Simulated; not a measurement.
## GaAs (F-43m), clamped-ion strain scan

Computed with an electronic-structure code, DFT r2SCAN, scalar-relativistic, plane waves, PAW. Settings: plane waves to 500 eV, k-mesh 8×8×8 (Γ-centred), Gaussian smearing 0.05 eV. No spin polarisation. Energies are free energies at this smearing, counted from the undisturbed cell; pressure is positive in compression.

Reference structure (as given, not relaxed at this level; it stands at 0.5 GPa):

```
Ga As
1.0
     0.00000    2.82685    2.82685
     2.82685    0.00000    2.82685
     2.82685    2.82685    0.00000
Ga As
1 1
Direct
  0.00000 0.00000 0.00000
  0.75000 0.75000 0.75000
```

The cell is strained by ε times the Voigt pattern (0, 0, 0, 0, 1, 0) (xx, yy, zz, yz, xz, xy; engineering shear) with fractional coordinates fixed.

```
      ε  ΔE (meV/atom)
-0.1500          130.8
-0.0750           32.1
 0.0000            0.0
 0.0187            2.0
 0.0375            8.0
 0.0562           18.0
 0.0937           50.2
 0.1125           72.7
 0.1312           99.5
```

By symmetry 0.1500 repeats -0.1500, -0.1125 repeats 0.1125, 0.0750 repeats -0.0750, -0.0375 repeats 0.0375 in energy, with the opposite slope along the path.

Timing: 9 of the runs behind this (r2SCAN single point; inputs of 2 atoms) needed 7.4 to 21 s of wall time each (median 8.3 s), on one thread of AMD EPYC (Zen 3) or Intel Xeon 6975P-C (Granite Rapids). The hosts were shared with other jobs. The program was a development build.
